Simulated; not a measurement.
Two runs on CaSi2

The cell is COD entry 1536814, as deposited and not checked against the literature; nothing was relaxed.

First run: DFT, PBE, all-electron LAPW, scalar-relativistic.

Command: `dft run input.yaml --threads 1 --pin off --max-ram 3072MiB --backend cpu --events-out ev --progress --plain --runs-dir out` The run took 20 s on 1 thread of AMD EPYC 9R14 (Zen 4), on a shared host.

```yaml
crystal:
  lattice:
    - [3.8500009506, 0.0, 0.0]
    - [-1.9250004753, 3.3341986279, 0.0]
    - [0.0, 0.0, 5.2]
  atoms:
    - { symbol: Ca, position: [0.0, 0.0, 0.0] }
    - { symbol: Si, position: [0.3333333333, 0.6666666667, 0.4] }
    - { symbol: Si, position: [0.6666666667, 0.3333333333, 0.6] }
kpoints:
  mp_grid: { grid: [11, 11, 7] }
  band_path:
    path:
      - [0.0, 0.0, 0.0]
      - [0.5, 0.0, 0.0]
      - [0.3333333333, 0.3333333333, 0.0]
      - [0.0, 0.0, 0.0]
      - [0.0, 0.0, 0.5]
      - [0.5, 0.0, 0.5]
      - [0.3333333333, 0.3333333333, 0.5]
      - [0.0, 0.0, 0.5]
      - [0.5, 0.0, 0.5]
    npoints: 14
scf:
  occupations: { method: fermi_dirac, width: 0.08 }
hamiltonian:
  xc: pbe
  pseudopotentials: { kind: all_electron, lapw: { basis_error: 0.0005 } }
output:
  forces: true
  stress: true
  eigenvalues: true
  populations: true
  dos: { projected: true, de: 0.2, e_range: [-14, 8] }
```

Result: converged; pressure -1.22 GPa; largest force 0.854 eV/Å; no gap on the k mesh; 9 SCF iterations.

The input is then changed:

```diff
@@ -24,4 +24,5 @@
 scf:
   occupations: { method: fermi_dirac, width: 0.08 }
+  algorithm: density_mixing
 hamiltonian:
   xc: pbe
@@ -32,4 +33,3 @@
   eigenvalues: true
   populations: true
-  dos: { projected: true, de: 0.2, e_range: [-14, 8] }
```

Problem. What does the second run give?

Solution. It converged; energy at zero smearing 0.0 meV/atom from the first run; pressure -1.22 GPa; largest force 0.854 eV/Å; no gap on the k mesh; 9 SCF iterations.
